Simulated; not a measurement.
The calculation used DFT PBE, scalar-relativistic, plane waves, PAW. All cells share a 420 eV cutoff and Γ-centred k meshes spaced at most about 0.3 Å⁻¹ (about 0.25 or finer for metals, 2π included). No spin polarisation.

Each guess is relaxed in cell and atoms at zero pressure, on a coarse mesh first where it starts far from rest and then on a converged one. The steps can't lower the symmetry of the start, but it can rise. Energies are static (0 K, no zero-point motion).

This guess for Li3P isn't its lowest structure:

```cif
data_structure
_symmetry_space_group_name_H-M 'Pm-3m'
_symmetry_Int_Tables_number 221
_cell_length_a 3.6719
_cell_length_b 3.6719
_cell_length_c 3.6719
_cell_angle_alpha 90.000
_cell_angle_beta 90.000
_cell_angle_gamma 90.000
_cell_volume 49.51
loop_
_atom_site_label
_atom_site_type_symbol
_atom_site_symmetry_multiplicity
_atom_site_Wyckoff_symbol
_atom_site_fract_x
_atom_site_fract_y
_atom_site_fract_z
_atom_site_occupancy
Li1 Li 3 c 0.00000 0.50000 0.50000 1
P1 P 1 a 0.00000 0.00000 0.00000 1
```

Problem. Where does the relaxation end?

Solution. Pm-3m at 12.4 Å³/atom → Pm-3m (Cu3Au (L1_2) type) at 14.1 Å³/atom. Conventional cell: a = 3.831 Å. Around Li lie 4 P at 2.71 Å and 8 Li at 2.71 Å; P has 12 Li at 2.71 Å.

```
Li P
1.0
     3.83070    0.00000    0.00000
     0.00000    3.83070    0.00000
     0.00000    0.00000    3.83070
Li P
3 1
Cartesian
  0.0000 1.9153 1.9153
  1.9153 1.9153 0.0000
  1.9153 0.0000 1.9153
  0.0000 0.0000 0.0000
```

Problem. How far does this end lie above the lowest form of Li3P relaxed in the same way, and what is that form?

Solution. It lies 292 meV/atom above the lowest of the 10 forms computed, a structure that the Crystallography Open Database (COD) lists, of the Na3As type. Space group P6_3/mmc (No. 194), hexagonal, a = 4.228 Å, c = 7.553 Å. Li on a site of symmetry -6m2 has 3 P at 2.44 Å and 6 Li at 2.74 Å; Li on a site of symmetry 3m has 1 Li at 2.51 Å, 1 P at 2.52 Å, 6 Li at 2.74–2.75 Å and 3 P at 2.74 Å; P has 5 Li at 2.44–2.52 Å and 6 Li at 2.74 Å. That form has 14.6 Å³/atom and a gap of 0.71 eV on its mesh; the guess's end has none. Counting Li atoms around P (those within 1.25 times the shortest such distance or 1.15 times the sum of covalent radii), the guess's end has P 12 and the lowest form has P 11.

Kohn–Sham gaps at this level usually fall short of measured ones. Some candidate types were left out of the draw beforehand, so a known form may be missing.
